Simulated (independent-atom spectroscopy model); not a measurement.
Sr₄LiB₃N₆: photoelectron survey

Material: Sr₄LiB₃N₆, density 3.797 g/cm³ (from a cell in the Crystallography Open Database). Peak areas are calculated for a homogeneous solid (computed cross sections, dipole angular factors, TPP-2M paths, tabulated binding energies of the elements, no chemical shifts). The TPP-2M gap parameter is set to 0, which shortens the paths if the solid is an insulator. Listed are full shells bound by more than 14 eV, with kinetic energy above 150 eV and area above 1 % of the strongest (a doublet is listed only if both partners pass the cuts on binding and kinetic energy, and then whole if its stronger partner passes 1 %); Auger lines and the 2s levels of N, O and F are left out, and shallow levels are bands in real solids.

Conditions: photon energy 1486.7 eV, 60° between source and analyser.

Peaks as binding energy (eV) (assignment, relative intensity): 20.1 (Sr 4p3/2, 13.4), 21.6 (Sr 4p1/2, 7.0), 38.9 (Sr 4s, 7.8), 134.2 (Sr 3d5/2, 71.4), 136.0 (Sr 3d3/2, 49.1), 188.0 (B 1s, 8.9), 270.0 (Sr 3p3/2, 100.0), 280.3 (Sr 3p1/2, 51.1), 358.7 (Sr 3s, 41.6), 401.6 (N 1s, 57.4).

No peak is listed for Li: its lines are not excited, lie outside the range or fall under the cut.
